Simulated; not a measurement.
Free-standing sheet of InClO, cell area 14.625 Å²:

```yaml
crystal:
  lattice:
    - [3.55550, 0.00000, 0.00000]
    - [0.00000, 4.11337, 0.00000]
    - [0.00000, 0.00000, 37.28551]
  periodic: [true, true, false]
  atoms:
    - { symbol: Cl, position: [0.00000, 0.50000, 0.42401] }
    - { symbol: In, position: [0.50000, 0.50000, 0.47280] }
    - { symbol: O, position: [0.50000, 0.00000, 0.49004] }
    - { symbol: O, position: [0.00000, 0.50000, 0.50996] }
    - { symbol: In, position: [0.00000, 0.00000, 0.52720] }
    - { symbol: Cl, position: [0.50000, 0.00000, 0.57599] }
```

These are results of DFT PBE+D3(BJ), scalar-relativistic, plane waves, PAW, not measurements. Plane waves to 420 eV, a k mesh through Γ of 6×6×1 on the computed 6-atom cell and Gaussian smearing (0.02 eV); no spin polarisation. No periodic images along c.

In an external field along +c, atoms held, its energy changes by -9.646 meV a cell at +0.2 V/Å and by -9.646 meV at −0.2 V/Å.

Q: What dipole and polarisability along c does the sheet have?

A: ΔE = −pF − αF²/2. The odd part gives p = −[ΔE(+F) − ΔE(−F)]/(2F) = 0.0000 e·Å a cell (none within the accuracy). The even part gives α = −[ΔE(+F) + ΔE(−F)]/F² = 0.4823 e·Å²/V.

Q: What thickness does that polarisability stand for?

A: α/(ε0·A) = 0.4823 × 180.95/14.625 = 5.97 Å. For a slab of thickness t and dielectric constant ε this equals t(1 − 1/ε), so it is the thickness over which the sheet would screen the field wholly.

Q: Predict the energy change at +0.35 V/Å.

A: −p·0.35 − α·0.35²/2 = -29.54 meV; the calculation gives -29.54 meV, so the response is still linear.

Wall-clock times with 6 atoms in the input: PBE+D3(BJ) single point (3 runs), 73 to 77 s each; PBE+D3(BJ) cell relaxation (2 runs), 37 s to 2.1 min each. They ran on 2 threads (processor not recorded). Launch command: `dft run input.yaml --threads 2 --pin off --max-ram 6144MiB --backend cpu --events-out ev --progress --plain --runs-dir out`. Each time covers all that its run computed. The program was a development build.
